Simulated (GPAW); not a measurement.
Runs of GPAW 26.7.0 on BaTiO3. Symmetry: P4mm, No. 99, tetragonal system. The conventional cell has a = 4.000 Å, b = 4.000 Å, c = 4.018 Å, α = 90.00°, β = 90.00°, γ = 90.00°. Ba (site symmetry 4mm) is surrounded by 12 O at 2.79 to 2.88 Å. Ti (site symmetry 4mm) has 6 O at 1.89 to 2.13 Å as nearest neighbours. O (site symmetry 2mm) is surrounded by 2 Ti at 2.00 Å. Around O (site symmetry 4mm) lie 2 Ti at 1.89 to 2.13 Å. 

```tsv
task	level	potentials or basis	U	cell	k mesh	cutoff (eV)	smearing	response ecut	maxiter	response k mesh	response bands	kernels	other keys	mesh quality	gap on the mesh (eV)	pressure (GPa)	relaxed volume (Å³/atom)	largest force (eV/Å)
dielectric tensor	PBE+U	GPAW PAW data sets (gpaw-data 1.2.1), pw	Ti d U = 6.2 eV	atoms moved at random, drawn with an rms of 0.02 Å	5 × 5 × 5	650	fermi-dirac 0.05 eV	80 eV	100	6 × 6 × 6	60	["RPA", "LR0.3", "Bootstrap"]	several, not listed	not flagged	2.93	-	-	-
optical spectrum	PBE+U	GPAW PAW data sets (gpaw-data 1.2.1), pw	Ti d U = 6.2 eV	atoms moved at random, drawn with an rms of 0.02 Å	5 × 5 × 5	650	fermi-dirac 0.001 eV	60 eV	150	5 × 5 × 5	80	-	-	not flagged	2.93	-	-	-
relaxation of cell and atoms	BP86	PAW data sets generated in the run's folder for this functional, pw	-	relaxed to 10 GPa	4 × 4 × 4	800	fermi-dirac 0.05 eV	-	150	-	-	-	-	coarse	1.87	9.9	-	0.02
relaxation of cell and atoms	r2SCAN+D4	GPAW PAW data sets (gpaw-data 1.2.1), pw	-	relaxed	4 × 4 × 4	800	fermi-dirac 0.05 eV	-	150	-	-	-	-	coarse	(c)	-0.1	13.01	0.01
eps q	PBE+U	GPAW PAW data sets (gpaw-data 1.2.1), pw	Ti d U = 6.2 eV	atoms moved at random, drawn with an rms of 0.02 Å	5 × 5 × 5	650	fermi-dirac 0.001 eV	60 eV	150	5 × 5 × 5	70	-	-	not flagged	2.93	-	-	-
band structure	PBE+U	GPAW PAW data sets (gpaw-data 1.2.1), pw	Ti d U = 4.5 eV	as given	4 × 4 × 4	800	fermi-dirac 0.05 eV	-	150	-	-	-	-	coarse	2.46	5.8	-	0.41
energy-loss spectrum	PBE+U	GPAW PAW data sets (gpaw-data 1.2.1), pw	Ti d U = 6.2 eV	atoms moved at random, drawn with an rms of 0.02 Å	5 × 5 × 5	650	fermi-dirac 0.001 eV	40 eV	150	4 × 4 × 4	100	-	-	coarse	2.93	-	-	-
single point	PBE	GPAW PAW data sets (gpaw-data 1.2.1), pw	-	as given	5 × 5 × 5	800	fermi-dirac 0.05 eV	-	75	-	-	-	several, not listed	not flagged	1.97	(a)	-	(b)
single point	PBE+U	GPAW PAW data sets (gpaw-data 1.2.1), pw	Ti d U = 6.2 eV	atoms moved at random, drawn with an rms of 0.02 Å	5 × 5 × 5	650	fermi-dirac 0.05 eV	-	80	-	-	-	-	not flagged	2.93	4.9	-	1.00
relaxation of cell and atoms	AM05	PAW data sets generated in the run's folder for this functional, pw	-	relaxed	4 × 4 × 4	800	fermi-dirac 0.05 eV	-	150	-	-	-	-	coarse	1.80	0.0	12.89	-
```

Alike in all rows: no spin polarisation.

Problem. Estimate the missing entries.

Solution. (a) 3.8; (b) 0.26; (c) 2.21.

Caveats: spin-orbit coupling is left out, which moves the levels of the heavy elements; response on these states lacks terms of the Hamiltonian (some runs); an odd mesh through Γ misses points on the zone boundary, where band edges often lie (some runs); the real-space grid changes only in steps as the cell moves (some runs); the long-wavelength limit can be off by several per cent where d states take part (some runs); spectra need much finer meshes, so this one isn't converged (some runs); independent-particle spectra lack excitons (some runs).

A k mesh can miss the band edges, and the runs leave out spin-orbit coupling on Ba.

Run times: 10 timed runs behind this (inputs of 5 atoms) took 49 s to 30 min of wall time each (median 9.4 min), on one thread of Arm Neoverse V1 or Arm Neoverse V2. Among them: PBE single point, 49 s; PBE+U single point, 2 min; PBE+U band structure, 2.6 min; BP86 cell relaxation, 4.8 min; AM05 cell relaxation, 11 min; r2SCAN+D4 cell relaxation, 30 min. This isn't a like-for-like benchmark. The hosts were shared, so the times are rough.
